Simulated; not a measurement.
Runs of the program on CsH. It takes space group Fm-3m (No. 225, cubic). The conventional cell has a = 6.376 Å, b = 6.376 Å, c = 6.376 Å, α = 90.00°, β = 90.00°, γ = 90.00°. Cs (site symmetry m-3m) is surrounded by 6 H at 3.19 Å. Around H (site symmetry m-3m) lie 6 Cs at 3.19 Å.

```tsv
level	cutoff (eV)	gap on the mesh (eV)	pressure (GPa)
PBE	100	2.57	(b)
PBEsol	99	2.41	-0.5
LDA	98	2.23	(a)
r2SCAN	100	2.91	0.0
```

Alike in all rows: task band structure; potentials or basis all-electron LAPW, scalar-relativistic; no spin polarisation; cell as given; k mesh 7 × 7 × 7; smearing fermi-dirac 0.05 eV; basis error allowed 0.001 eV/atom.

Task: Estimate the missing entries.

Result: (a) -1.3; (b) 0.3.

Caveats: spin-orbit coupling is left out, which moves the levels of the heavy elements; the mesh misses the band edges, which the band path finds closer together.

A k mesh can miss the band edges, and the runs leave out spin-orbit coupling on Cs.

Wall times with 2 atoms in the input: PBEsol band structure, 3.5 s; PBE band structure, 3.6 s; LDA band structure, 3.6 s; r2SCAN band structure, 4.8 s. They ran on one thread of Arm Neoverse V2. Each time covers all that its run computed. The hosts were shared with other jobs. The program was a development build.
